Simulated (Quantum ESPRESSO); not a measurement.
VO2 in Quantum ESPRESSO: convergence with smearing width

The system is VO2.

```
CELL_PARAMETERS angstrom
2.51207 -1.53360 0.00000
2.51207 1.53360 0.00000
-1.55291 0.00000 4.80323
ATOMIC_POSITIONS crystal
V 0.00000 0.00000 0.00000
O 0.26167 0.26167 0.79892
O 0.73833 0.73833 0.20108
```

The cell comes from a database or a generator and needn't be the stable form of this composition.

- Program: Quantum ESPRESSO 7.5
- Task: single point
- Functional: PBE
- Potentials or basis: GBRV 1.5 PBE
- Cutoff: 612 eV
- Density cutoff: 4898 eV
- k mesh: 8 × 8 × 5
- Occupations: cold, width 0.5 eV
- Spin: collinear spin, ferromagnetic start
- Starting moments: [2.0, 0.0, 0.0] μB

These are the settings of the first run; the series varies smearing width, with any setting tied to it.

Hardware: 1 thread of Arm Neoverse V1 (shared host).

Q: The values tried are 0.5 eV, 0.3 eV, 0.2 eV, 0.136 eV, 0.1 eV, 0.05 eV, 0.025 eV, 0.01 eV, loosest first. From which on does the pressure stay within 0.1 GPa of the tightest run that finished?

A: From 0.3 eV on.

| smearing width | energy less the tightest run, at zero smearing (meV/atom) | pressure (GPa) | largest force (eV/Å) | absolute moment (μB) | SCF cycles | CPU time (s) | peak memory (GiB) |
| --- | --- | --- | --- | --- | --- | --- | --- |
| 0.5 eV | -7.82 | -7.04 | 0.548 | 1.19 | 13 | 100 | 0.21 |
| 0.3 eV | -0.36 | -7.26 | 0.512 | 1.20 | 14 | 110 | 0.21 |
| 0.2 eV | 0.30 | -7.29 | 0.510 | 1.20 | 14 | 110 | 0.21 |
| 0.136 eV | 0.04 | -7.28 | 0.510 | 1.20 | 14 | 110 | 0.21 |
| 0.1 eV | -0.14 | -7.28 | 0.503 | 1.20 | 15 | 120 | 0.21 |
| 0.05 eV | -0.11 | -7.30 | 0.498 | 1.20 | 14 | 110 | 0.21 |
| 0.025 eV | -0.05 | -7.29 | 0.497 | 1.20 | 14 | 110 | 0.21 |
| 0.01 eV | 0.00 | -7.28 | 0.500 | 1.20 | 16 | 120 | 0.21 |

Against the tightest run, the energy stays within 1 meV/atom from 0.3 eV on; the largest force stays within 0.005 eV/Å from 0.1 eV on; the absolute moment stays within 0.02 μB from 0.5 eV on. Narrower smearing needs a denser k mesh, so at a fixed mesh the narrowest width isn't the most accurate. The tightest run that finished is the yardstick and may itself not be fully converged.
